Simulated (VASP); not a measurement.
# GaP (P6_3mc) in VASP: a series of runs

The runs below take GaP through single point, with PBE.

Everything below comes from runs of VASP 6.6.1. Logs are shortened: lines on timing, memory, paths and dates and some standing lists are left out, and cuts for length are marked.

### Step 1. The cell of the first run

Symmetry: P6_3mc, No. 186, hexagonal system. Conventional cell: a = 3.881 Å, b = 3.881 Å, c = 7.113 Å, α = 90.00°, β = 90.00°, γ = 120.00°. Ga (site symmetry 3m) is surrounded by 4 P at 2.41 to 2.66 Å. P (site symmetry 3m) has 4 Ga at 2.41 to 2.66 Å as nearest neighbours.

Measurements of this composition are mostly on another form, of space group No. 216.

### Step 2. Single point, PBE (strain +0.1125 x Voigt [0, 0, 1, 0, 0, 0], atoms carried along)

Contents of INCAR:

```
PREC     = Accurate       # precision mode
ENCUT    = 520            # plane-wave cutoff, eV
EDIFF    = 1E-6           # SCF threshold, eV
ISMEAR   = 0              # smearing method
SIGMA    = 0.05           # smearing width, eV
LREAL    = F              # projectors in reciprocal space
LASPH    = T              # aspherical terms in the spheres
NELM     = 100            # most SCF steps
ALGO     = Fast           # electronic algorithm
ISIF     = 2              # what is computed and relaxed
LWAVE    = F              # write WAVECAR
LCHARG   = T              # write CHGCAR
GGA      = PE             # functional
LELF     = T              # ELF
LVHAR    = T            
NBANDS   = 26             # bands
```

Contents of KPOINTS:

```
Automatic mesh
0
Gamma
  9 9 4
```

Contents of POSCAR:

```
GaP
1.0
    3.8811120725      0.0000000000      0.0000000000
   -1.9405560363      3.3611416497      0.0000000000
    0.0000000000      0.0000000000      7.1129691574
Ga P
2 2
Direct
    0.6666666667      0.3333333333      0.4999502976
    0.3333333333      0.6666666667      0.9999502976
    0.6666666667      0.3333333333      0.8740497024
    0.3333333333      0.6666666667      0.3740497024
```

Potentials or basis: VASP PAW PBE potentials, release 64 (Ga_d, P).

On the command line:

```sh
$ cat potpaw_PBE.64/Ga_d/POTCAR potpaw_PBE.64/P/POTCAR > POTCAR
$ mpirun -np 1 vasp_std > vasp.out
```

OUTCAR:

```text
PREC = Accurate
   ENCUT = 520
   EDIFF = 1E-6
   ISMEAR = 0
   LREAL = F
   LASPH = T
   NELM = 100
   ISIF = 2
   GGA = PE

 ion  position               nearest neighbor table
   1  0.667  0.333  0.500-   4 2.41   4 2.41   4 2.41   3 2.66
   2  0.333  0.667  1.000-   3 2.41   3 2.41   3 2.41   4 2.66
   3  0.667  0.333  0.874-   2 2.41   2 2.41   2 2.41   1 2.66
   4  0.333  0.667  0.374-   1 2.41   1 2.41   1 2.41   2 2.66

  LATTYP: Found a hexagonal cell.
 ALAT       =     3.8811120725
 C/A-ratio  =     1.8327141872

  Lattice vectors:

 A1 = (   3.8811120725,   0.0000000000,   0.0000000000)
 A2 = (  -1.9405560363,   3.3611416497,   0.0000000000)
 A3 = (   0.0000000000,   0.0000000000,   7.1129691574)

Analysis of symmetry for initial positions (statically):
=====================================================================
 Subroutine PRICEL returns:
 Original cell was already a primitive cell.

 Routine SETGRP: Setting up the symmetry group for a
 hexagonal supercell.

 Subroutine GETGRP returns: Found 12 space group operations
 (whereof  6 operations were pure point group operations)
 out of a pool of 24 trial point group operations.

The static configuration has the point symmetry C_3v.
 The point group associated with its full space group is C_6v.

Analysis of symmetry for dynamics (positions and initial velocities):
=====================================================================
 Subroutine PRICEL returns:
 Original cell was already a primitive cell.

 Routine SETGRP: Setting up the symmetry group for a
 hexagonal supercell.

 Subroutine GETGRP returns: Found 12 space group operations
 (whereof  6 operations were pure point group operations)
 out of a pool of 24 trial point group operations.

The dynamic configuration has the point symmetry C_3v.
 The point group associated with its full space group is C_6v.

 Subroutine INISYM returns: Found 12 space group operations
 (whereof  6 operations are pure point group operations),
 and found     1 'primitive' translations

----------------------------------------------------------------------------------------

                                     Primitive cell

  volume of cell :      92.7885

  direct lattice vectors                    reciprocal lattice vectors
     3.881112073  0.000000000  0.000000000     0.257658110  0.148758979  0.000000000
    -1.940556036  3.361141650  0.000000000     0.000000000  0.297517958  0.000000000
     0.000000000  0.000000000  7.112969157     0.000000000  0.000000000  0.140588266

  length of vectors
     3.881112073  3.881112073  7.112969157     0.297517958  0.297517958  0.140588266

  position of ions in fractional coordinates (direct lattice)
     0.666666667  0.333333333  0.499950298
     0.333333333  0.666666667  0.999950298
     0.666666667  0.333333333  0.874049702
     0.333333333  0.666666667  0.374049702

  ion indices of the primitive-cell ions
   primitive index   ion index
                 1           1
                 2           2
                 3           3
                 4           4

----------------------------------------------------------------------------------------

 KPOINTS: Automatic mesh

Automatic generation of k-mesh.
 Grid dimensions read from file:
 generate k-points for:    9    9    4

 Generating k-lattice:

  Cartesian coordinates                     Fractional coordinates (reciprocal lattice)
     0.028628679  0.016528775  0.000000000     0.111111111  0.000000000  0.000000000
     0.000000000  0.033057551  0.000000000     0.000000000  0.111111111  0.000000000
     0.000000000  0.000000000  0.035147067     0.000000000  0.000000000  0.250000000

  Length of vectors
     0.033057551  0.033057551  0.035147067

  Shift w.r.t. Gamma in fractional coordinates (k-lattice)
     0.000000000  0.000000000  0.000000000

 Subroutine IBZKPT returns following result:
 ===========================================

 Found     36 irreducible k-points:

 Following reciprocal coordinates:
            Coordinates               Weight
  0.000000  0.000000  0.000000      1.000000
  0.111111 -0.000000  0.000000      6.000000
  0.222222  0.000000  0.000000      6.000000
  0.333333  0.000000  0.000000      6.000000
  0.444444  0.000000  0.000000      6.000000
  0.111111  0.111111  0.000000      6.000000
[... 16 lines left out ...]
  0.333333  0.222222  0.250000     24.000000
  0.333333  0.333333  0.250000      4.000000
 [... further k-points ...]
   k-points           NKPTS =     36   k-points in BZ     NKDIM =     36   number of bands    NBANDS=     26
   number of dos      NEDOS =    301   number of ions     NIONS =      4
   total plane-waves  NPLWV =  48600
   dimension x,y,z NGX =    30 NGY =   30 NGZ =   54
   dimension x,y,z NGXF=    60 NGYF=   60 NGZF=  108
   ions per type =               2   2
   NGX,Y,Z   is equivalent  to a cutoff of  12.85, 12.85, 12.62 a.u.
   NGXF,Y,Z  is equivalent  to a cutoff of  25.70, 25.70, 25.24 a.u.
 SYSTEM =  unknown system
   PREC   = accura    normal or accurate (medium, high low for compatibility)
   ISTART =      0    job   : 0-new  1-cont  2-samecut
   ICHARG =      2    charge: 1-file 2-atom 10-const
   ISPIN  =      1    spin polarized calculation?
   LNONCOLLINEAR =      F non collinear calculations
   LSORBIT =      F    spin-orbit coupling
   LASPH  =      T    aspherical Exc in radial PAW
   ENCUT  =  520.0 eV  38.22 Ry    6.18 a.u.   7.22  7.22 13.23*2*pi/ulx,y,z
   NELM   =    100;   NELMIN=  2; NELMDL= -5     # of ELM steps
   EDIFF  = 0.1E-05   stopping-criterion for ELM
   LREAL  =      F    real-space projection
   EDIFFG = 0.1E-04   stopping-criterion for IOM
   NSW    =      0    number of steps for IOM
   IBRION =     -1    ionic relax: 0-MD 1-quasi-New 2-CG
   NFREE  =      0    steps in history (QN), initial steepest desc. (CG)
   ISIF   =      2    stress and relaxation
   ISYM   =      2    0-nonsym 1-usesym 2-fastsym
   POTIM  = 0.5000    time-step for ionic-motion
   TEBEG  =    0.0;   TEEND  =   0.0 temperature during run
   PSTRESS=    0.0 pullay stress
   NELECT =      36.0000    total number of electrons
   NUPDOWN=      -1.0000    fix difference up-down
   EMIN   =  10.00;   EMAX   =-10.00  energy-range for DOS
   EFERMI =   0.00;   METHOD = LEGACY
   ISMEAR =     0;   SIGMA  =   0.05  broadening in eV -4-tet -1-fermi 0-gaus
   EFERMI_NEDOS =   21; number of points for ismear=-14 and -15
   IALGO  =     68    algorithm
   IMIX   =      4    mixing-type and parameters
     AMIX     =   0.40;   BMIX     =  1.00
     AMIX_MAG =   1.60;   BMIX_MAG =  1.00
  volume/ion in A,a.u.               =      23.20       156.54
  Fermi-wavevector in a.u.,A,eV,Ry     =   1.194018  2.256368 19.397554  1.425680
  Thomas-Fermi vector in A             =   2.330019
   LORBIT       =      0    0 simple, 1 ext, 2 COOP (PROOUT), +10 PAW based schemes
   GGA     = PE    functional components
   LHFCALC =     F    Hartree Fock is set to
   AEXX    =    0.0000 exact exchange contribution
   IVDW    =     0    specifies the selected vdW correction
   LEPSILON=     F    determine dielectric tensor
   LRPA    =     F    only Hartree local field effects (RPA)
 non-spin polarized calculation
 RMM-DIIS sequential band-by-band and
 Gauss-broadening in eV      SIGMA  =   0.05
  energy-cutoff  :      520.00
  volume of cell :       92.79
 maximum number of plane-waves:      2514
 NGX is ok and might be reduce to    30
   NGX = 15   NGY = 15   NGZ = 27

 number of electron      36.0000006 magnetization

 Free energy of the ion-electron system (eV)
  ---------------------------------------------------
  ext. energy  EPLUGINS =         0.00000000
  ---------------------------------------------------
  free energy    TOTEN  =       -17.77047089 eV

  energy without entropy =      -17.77047089  energy(sigma->0) =      -17.77047089

 E-fermi :   3.7346     XC(G=0):  -9.2238

 val. band max:        3.5407789982   @ k =   0.0000   0.0000   0.0000
 cond. band min:       3.9228177654   @ k =   0.0000   0.0000   0.0000
 fundamental gap:      0.3820387672
 Fermi energy:         3.7346167815

 k-point     1 :       0.0000    0.0000    0.0000
  band No.  band energies     occupation
      1     -11.0791      2.00000
      2     -11.0497      2.00000
      3     -11.0455      2.00000
      4     -11.0455      2.00000
      5     -11.0378      2.00000
      6     -11.0378      2.00000
[... 18 lines left out ...]
     25       8.8594      0.00000
     26      11.5818      0.00000

 k-point     2 :       0.1111   -0.0000    0.0000
  band No.  band energies     occupation
      1     -11.0849      2.00000
      2     -11.0564      2.00000
      3     -11.0432      2.00000
      4     -11.0430      2.00000
      5     -11.0345      2.00000
      6     -11.0332      2.00000
[... 18 lines left out ...]
     25       9.3086      0.00000
     26      10.7118      0.00000

 k-point     3 :       0.2222    0.0000    0.0000
  band No.  band energies     occupation
      1     -11.0984      2.00000
      2     -11.0747      2.00000
      3     -11.0378      2.00000
      4     -11.0358      2.00000
      5     -11.0272      2.00000
      6     -11.0228      2.00000
[... 18 lines left out ...]
     25      10.2545      0.00000
     26      10.4027      0.00000

 k-point     4 :       0.3333    0.0000    0.0000
  band No.  band energies     occupation
      1     -11.1127      2.00000
      2     -11.0951      2.00000
      3     -11.0340      2.00000
      4     -11.0283      2.00000
      5     -11.0205      2.00000
      6     -11.0134      2.00000
[... 18 lines left out ...]
     25      10.7766      0.00000
     26      11.7796      0.00000
[... 496 lines left out ...]
      1     -11.1112      2.00000
      2     -11.1017      2.00000
      3     -11.0349      2.00000
      4     -11.0256      2.00000
      5     -11.0178      2.00000
      6     -11.0133      2.00000
[... 18 lines left out ...]
     25       9.9135      0.00000
     26      10.5408      0.00000

 k-point    23 :       0.3333    0.2222    0.2500
  band No.  band energies     occupation
      1     -11.1147      2.00000
      2     -11.1094      2.00000
      3     -11.0351      2.00000
      4     -11.0225      2.00000
      5     -11.0153      2.00000
      6     -11.0105      2.00000
[... 18 lines left out ...]
     25      10.4338      0.00000
     26      11.3463      0.00000

 k-point    24 :       0.3333    0.3333    0.2500
  band No.  band energies     occupation
      1     -11.1123      2.00000
      2     -11.1123      2.00000
      3     -11.0364      2.00000
      4     -11.0228      2.00000
      5     -11.0109      2.00000
      6     -11.0109      2.00000
[... 18 lines left out ...]
     25      11.2282      0.00000
     26      11.3499      0.00000

 [... further k-points ...]
[... 5 lines left out ...]
  --------------------------------------------------------------------------------------
  -------------------------------------------------------------------------------------
  Total       -0.9064717     -0.9064717     -7.3870245      0.0000000      0.0000000      0.0000000
  in kB      -15.6520393    -15.6520393   -127.5516833      0.0000000      0.0000000      0.0000000
  external PRESSURE =     -52.9519206 kB  Pullay stress =       0.0000000 kB

 VOLUME and BASIS-vectors are now :
 -----------------------------------------------------------------------------
  energy-cutoff  :      520.00
  volume of cell :       92.79
      direct lattice vectors                 reciprocal lattice vectors
     3.881112073  0.000000000  0.000000000     0.257658110  0.148758979  0.000000000
    -1.940556036  3.361141650  0.000000000     0.000000000  0.297517958  0.000000000
     0.000000000  0.000000000  7.112969157     0.000000000  0.000000000  0.140588266

 POSITION                                       TOTAL-FORCE (eV/Angst)
 -----------------------------------------------------------------------------------
      1.94056      1.12038      3.55613         0.000000     -0.000000      0.070829
     -0.00000      2.24076      7.11262        -0.000000      0.000000      0.070829
      1.94056      1.12038      6.21709        -0.000000      0.000000     -0.070829
     -0.00000      2.24076      2.66060        -0.000000      0.000000     -0.070829
 -----------------------------------------------------------------------------------
    total drift:                               -0.000000      0.000000      0.003538

  FREE ENERGIE OF THE ION-ELECTRON SYSTEM (eV)
  ---------------------------------------------------
  free  energy   TOTEN  =       -17.7704708900 eV

  energy  without entropy=      -17.7704708898  energy(sigma->0) =      -17.77047089
```

It took 1.9 min on 1 thread of Intel Xeon Platinum 8259CL at 2.50GHz (Skylake/Cascade Lake), shared host; peak memory 0.24 GiB.

Results:

* Free energy: -17.7705 eV
* Pressure: -5.3 GPa
* Largest force: 0.071 eV/Å
* Band gap on the k mesh: 0.38 eV, direct

Forces in eV/Å, atoms in the order of the input:
```
Ga   0.000  0.000  0.071
Ga   0.000  0.000  0.071
P    0.000  0.000 -0.071
P    0.000  0.000 -0.071
```

### Step 3. Single point, PBE (strain -0.1500 x Voigt [0, 0, 1, 0, 0, 0], atoms carried along)

Contents of INCAR:

```
SYSTEM = GaP
PREC = Accurate ; ENCUT = 520
EDIFF = 1E-6 ; ISMEAR = 0
SIGMA = 0.05 ; LREAL = .FALSE.
LASPH = .TRUE. ; NELM = 100
ALGO = Normal ; ISIF = 2
LWAVE = .FALSE. ; LCHARG = .FALSE.
GGA = PE ; NBANDS = 26
```

Contents of KPOINTS:

```
Automatic mesh
0
G
  9 9 4
  0 0 0
```

Edit POSCAR of step 2 so:

```diff
@@ -4,3 +4,3 @@
    -1.9405560363      3.3611416497      0.0000000000
-    0.0000000000      0.0000000000      7.1129691574
+    0.0000000000      0.0000000000      5.4346281203
 Ga P
```

Potentials or basis: VASP PAW PBE potentials, release 64 (Ga_d, P).

On the command line:

```sh
$ cat potpaw_PBE.64/Ga_d/POTCAR potpaw_PBE.64/P/POTCAR > POTCAR
$ mpirun -np 1 vasp_std > vasp.out
```

Wall time 59 s (1 thread of Intel Xeon Platinum 8259CL at 2.50GHz (Skylake/Cascade Lake), shared host); peak memory 0.21 GiB.

Results (log left out):

- Free energy: -16.2921 eV
- Pressure: 23.8 GPa
- Largest force: 3.835 eV/Å
- Band gap on the k mesh: none (metal or under the smearing width)

Forces in eV/Å, atoms in the order of the input:
```
Ga   0.000  0.000 -3.835
Ga   0.000  0.000 -3.835
P    0.000  0.000  3.835
P    0.000  0.000  3.835
```

Stress tensor (GPa, compression positive):
```
 4.35  0.00  0.00
 0.00  4.35  0.00
 0.00  0.00 62.81
```

Levels at points of the mesh, in eV from the Fermi level:
| k point | band 14 | band 15 | band 16 | band 17 | band 18 | band 19 | band 20 | band 21 | band 22 | band 23 |
| --- | --- | --- | --- | --- | --- | --- | --- | --- | --- | --- |
| (0.00, 0.00, 0.00) | -2.36 | -2.36 | -0.07 | -0.03 | -0.03 | 0.00 | 2.79 | 2.85 | 2.85 | 5.81 |
| (0.00, 0.00, 0.50) | -3.62 | -1.40 | -1.40 | -1.40 | -1.40 | 1.54 | 1.54 | 3.83 | 3.83 | 3.83 |

Caveat: so large a pressure means that the cell lies far from this level's equilibrium, or that cutoff or potentials fall short; forces of over 1 eV/Å show positions far from the minimum, so gaps and moduli don't describe the material at rest.

### Step 4. Single point, PBE (strain +0.1500 x Voigt [0, 0, 1, 0, 0, 0], atoms carried along)

Contents of INCAR:

```
SYSTEM = GaP
ALGO = Normal
EDIFF = 1E-6
ENCUT = 520
GGA = PE
ISIF = 2
ISMEAR = 0
LASPH = .TRUE.
LCHARG = .FALSE.
LREAL = .FALSE.
LWAVE = .FALSE.
NBANDS = 26
NELM = 100
PREC = Accurate
SIGMA = 0.05
```

Contents of KPOINTS:

```
k-points
0
G
  9 9 4
  0 0 0
```

Edit POSCAR of step 3 so:

```diff
@@ -4,3 +4,3 @@
    -1.9405560363      3.3611416497      0.0000000000
-    0.0000000000      0.0000000000      5.4346281203
+    0.0000000000      0.0000000000      7.3527321627
 Ga P
```

On the command line:

```sh
$ cat potpaw_PBE.64/Ga_d/POTCAR potpaw_PBE.64/P/POTCAR > POTCAR
$ mpirun -np 1 vasp_std > vasp.out
```

Run time: 75 s. Hardware: 1 thread of Intel Xeon Platinum 8259CL at 2.50GHz (Skylake/Cascade Lake), shared host; peak memory 0.24 GiB.

It converged, with:

```
Free energy            : -17.5057 eV
Pressure               : -6.0 GPa
Largest force          : 0.112 eV/Å
Band gap on the k mesh : 0.13 eV, direct
```

Forces in eV/Å, atoms in the order of the input:
```
Ga   0.000  0.000 -0.112
Ga   0.000  0.000 -0.112
P    0.000  0.000  0.112
P    0.000  0.000  0.112
```

Stress tensor (GPa, compression positive):
```
 -1.88   0.00   0.00
  0.00  -1.88   0.00
  0.00   0.00 -14.26
```

Levels at points of the mesh, in eV from the valence-band top:
| k point | band 15 | band 16 | band 17 | band 18 | band 19 | band 20 | band 21 | band 22 |
| --- | --- | --- | --- | --- | --- | --- | --- | --- |
| (0.00, 0.00, 0.00) | -0.58 | -0.58 | 0.00 | 0.00 | 0.13 | 1.93 | 3.39 | 4.18 |
| (0.00, 0.00, 0.50) | -0.32 | -0.32 | -0.32 | -0.32 | 2.21 | 2.21 | 4.50 | 4.50 |

### Step 5. Overview

```csv
cell,gap on the mesh (eV),pressure (GPa),largest force (eV/Å)
"strain +0.1125 x Voigt [0, 0, 1, 0, 0, 0], atoms carried along",0.38,-5.3,0.07
"strain -0.1500 x Voigt [0, 0, 1, 0, 0, 0], atoms carried along",none,23.8,3.83
"strain +0.1500 x Voigt [0, 0, 1, 0, 0, 0], atoms carried along",0.13,-6.0,0.11
```

Alike in all rows: task single point; level PBE; potentials or basis VASP PAW PBE potentials, release 64 (Ga_d, P); no spin polarisation; k mesh 9 × 9 × 4; cutoff (eV) 520; smearing gaussian 0.05 eV.

Caveats: so large a pressure means that the cell lies far from this level's equilibrium, or that cutoff or potentials fall short (some runs); forces of over 1 eV/Å show positions far from the minimum, so gaps and moduli don't describe the material at rest (some runs).

Absolute energies hang on the potentials; compare differences alone.
